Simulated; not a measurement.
Debugging a relaxation of cell and ions of TiAl, space group P-6m2 (the DFT code, driven from Python).

`vcrelax.py`:
```python
"""Variable-cell relaxation of TiAl."""

import logging
import sys

import dft as az
from ase import Atoms
from ase.data import atomic_numbers
from ase.neighborlist import neighbor_list
import matplotlib.pyplot as plt
import numpy as np
import spglib

logging.basicConfig(stream=sys.stdout, format="[%(levelname)s] %(message)s")
logger = logging.getLogger("dft_job")
logger.setLevel(logging.INFO)

def edges_and_angles(cell):
    cell = np.asarray(cell)
    a, b, c = np.linalg.norm(cell, axis=1)
    cosines = cell[1] @ cell[2] / (b * c), cell[0] @ cell[2] / (a * c), cell[0] @ cell[1] / (a * b)
    return (a, b, c, *np.degrees(np.arccos(cosines)))


def main() -> None:
    structure = (
        az.Lattice.from_parameters(2.867262, 2.867262, 4.678083, alpha=90, beta=90, gamma=120)
        .space_group(187)
        .atom("Ti", (0.0, 0.0, 0.0))
        .atom("Al", (1 / 3, 2 / 3, 0.5))
    )

    # only the volume may change
    job = (
        structure.calculation()
        .functional(az.Functional.R2SCAN)
        .basis(550)
        .occupations("fermi_dirac", width=0.1)
        .kpoints(9, 9, 5)
        .relax(force_tolerance=-0.01, max_steps=30, fix_cell=["shape"])
    )
    steps = []


    def follow(event):
        if event["event"] != "relax_step":
            return
        row = event["data"]
        steps.append(row)
        logger.info(f"step {row['step']:3d}  E = {row['lagrangian_ev']:.5f} eV  largest force component = {row['allowed_force_max_ev_ang']:.4f} eV/A  P = {row['pressure_gpa']:.3f} GPa")


    res = job.session().plan(threads=1).execute(on_event=follow)
    data = res.report

    first, last = steps[0], steps[-1]
    symbols = [site.symbol for site in res.lattice.sites]
    logger.info(f"energy gained {first['lagrangian_ev'] - last['lagrangian_ev']:.4f} eV in {len(steps) - 1} steps")
    for label, vectors in (("before", first["cell_ang"]), ("after", res.lattice.cell_ang)):
        print(label, "a b c (A) {:.4f} {:.4f} {:.4f}  angles {:.2f} {:.2f} {:.2f}".format(*edges_and_angles(vectors)), f" V = {abs(np.linalg.det(vectors)):.3f} A^3")
    print("final stress xx yy zz (GPa, compression positive):", np.round(np.diag(data["stress_gpa"]), 3) + 0.0)

    fractions = [site.position_frac for site in res.lattice.sites]
    numbers = [atomic_numbers[s] for s in symbols]
    for tolerance in (1e-3, 1e-2, 1e-1):
        print(f"space group at {tolerance} A:", spglib.get_spacegroup((res.lattice.cell_ang, fractions, numbers), symprec=tolerance))

    fig, (top, bottom) = plt.subplots(2, 1, sharex=True, figsize=(4.5, 4))
    top.plot([s["lagrangian_ev"] - last["lagrangian_ev"] for s in steps], "o-")
    top.set_ylabel("E - E(final) (eV)")
    bottom.semilogy([max(s["allowed_force_max_ev_ang"], 1e-6) for s in steps], "s-")
    bottom.set(xlabel="step", ylabel="largest force (eV/A)")
    fig.tight_layout()
    fig.savefig("relax.png", dpi=100)

    final = Atoms(symbols, positions=last["positions_ang"], cell=res.lattice.cell_ang, pbc=True)
    i, j, d = neighbor_list("ijd", final, 4.5)
    logger.info("neighbours within 1.15 times the shortest distance of each atom (A)")
    for atom in range(len(final)):
        near = [m for m in np.argsort(d) if i[m] == atom]
        shell = [m for m in near if d[m] < 1.15 * d[near[0]]]
        print(f"{symbols[atom]}{atom} ({len(shell)}):", ", ".join(f"{symbols[j[m]]} {d[m]:.3f}" for m in shell))

    n_atoms = len(data["lattice"]["sites"])
    print("F =", round(data["free_energy_ev"], 4), "eV for", n_atoms, "atoms")
    print("E(sigma -> 0) =", round(data["energy_sigma0_ev"], 4), "eV, TS =", round(data["entropy_ts_ev"], 5), "eV")
    print("closed by", data["closed_by"], "after", data["n_iterations"], "iterations")


if __name__ == "__main__":
    main()
```

```console
$ python vcrelax.py
Traceback (most recent call last):
  File "vcrelax.py", line 91, in <module>
    main()
    ~~~~^^
  File "vcrelax.py", line 53, in main
    res = job.session().plan(threads=1).execute(on_event=follow)
          ~~~~~~~~~~~^^
  ...
dft.RefusalError: invalid value for `relax.f_tol`: must be finite and > 0; got -0.01 eV/Å
```
(Library frames cut from the traceback.)

Find the fault and give the corrected script.

The fault: force tolerance negative. Mended:

```diff
--- before
+++ after
@@ -39,3 +39,3 @@
         .kpoints(9, 9, 5)
-        .relax(force_tolerance=-0.01, max_steps=30, fix_cell=["shape"])
+        .relax(force_tolerance=0.01, max_steps=30, fix_cell=["shape"])
     )
```

With that change:

```console
$ python vcrelax.py
[INFO] step   1  E = -3045.36538 eV  largest force component = 0.0000 eV/A  P = -0.983 GPa
[INFO] step   2  E = -3045.36584 eV  largest force component = 0.0000 eV/A  P = 0.800 GPa
[INFO] step   3  E = -3045.36636 eV  largest force component = 0.0000 eV/A  P = -0.009 GPa
[INFO] step   4  E = -3045.36628 eV  largest force component = 0.0000 eV/A  P = -0.011 GPa
[INFO] energy gained 0.0009 eV in 3 steps
before a b c (A) 2.8673 2.8673 4.6781  angles 90.00 90.00 120.00  V = 33.307 A^3
after a b c (A) 2.8589 2.8589 4.6645  angles 90.00 90.00 120.00  V = 33.017 A^3
final stress xx yy zz (GPa, compression positive): [ 0.46   0.46  -0.954]
space group at 0.001 A: P-6m2 (187)
space group at 0.01 A: P-6m2 (187)
space group at 0.1 A: P-6m2 (187)
[INFO] neighbours within 1.15 times the shortest distance of each atom (A)
Ti0 (12): Al 2.857, Al 2.857, Al 2.857, Al 2.857, Al 2.857, Al 2.857, Ti 2.859, Ti 2.859, Ti 2.859, Ti 2.859, Ti 2.859, Ti 2.859
Al1 (12): Ti 2.857, Ti 2.857, Ti 2.857, Ti 2.857, Ti 2.857, Ti 2.857, Al 2.859, Al 2.859, Al 2.859, Al 2.859, Al 2.859, Al 2.859
F = -3045.3663 eV for 2 atoms
E(sigma -> 0) = -3045.3307 eV, TS = 0.07116 eV
closed by deck_thresholds after 6 iterations
```

Total energies depend on the potentials; only differences at equal settings carry meaning. A total without «per atom» is that of the cell as typed. Spin is left out of this run. Forces vanish by symmetry, so the ions can't move, and the end may be a saddle. The mesh is modest for a metal, so energies can be off by several to tens of meV an atom and pressures by half a GPa or more; differences at equal mesh fare better. Energies along a relaxation are free energies. Rows at an unchanged volume are solved on a plane-wave basis chosen afresh for that cell, so the energy jumps there and such rows are no steps of the walk. The structure comes from a database of computed cells and needn't be a stable or known phase. Wall time of the script: 17 s on 1 thread of Arm Neoverse V1, with other jobs on the host, peak memory 0.55 GiB.
